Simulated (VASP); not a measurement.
**LuN: equation of state with PBEsol**

LuN:

```xyz
2
Lattice="0.0000 2.3830 2.3830 2.3830 0.0000 2.3830 2.3830 2.3830 0.0000" Properties=species:S:1:pos:R:3 pbc="T T T"
Lu    0.0000    0.0000    0.0000
N     2.3830    2.3830    2.3830
```

* Program: VASP 6.6.1
* Task: equation of state
* Functional: PBEsol
* Potentials or basis: VASP PAW PBE potentials, release 64 (Lu, N)
* Cutoff: 520 eV
* k mesh: 10 × 10 × 10
* Occupations: fermi-dirac, width 0.05 eV
* Spin: no spin polarisation

The equilibrium volume is 13.07 Å³/atom, the bulk modulus is 183 GPa and the pressure derivative of the bulk modulus is 4.0.

Energy against volume, from the lowest point:
| volume (Å³/atom) | energy (meV/atom) |
| --- | --- |
| 12.720 | 5.39 |
| 12.991 | 0.00 |
| 13.262 | 1.23 |
| 13.532 | 8.41 |
| 13.803 | 20.96 |
| 14.074 | 38.35 |
| 14.344 | 60.10 |

All runs of the series together: 3.8 min on 1 thread of Intel(R) Xeon(R) Platinum 8488C (Sapphire Rapids), with other jobs on the host.

Caveat: the PAW data sets were made with another functional, which shifts forces and pressure a little. Spin-orbit coupling is left out, which matters for the levels of Lu.
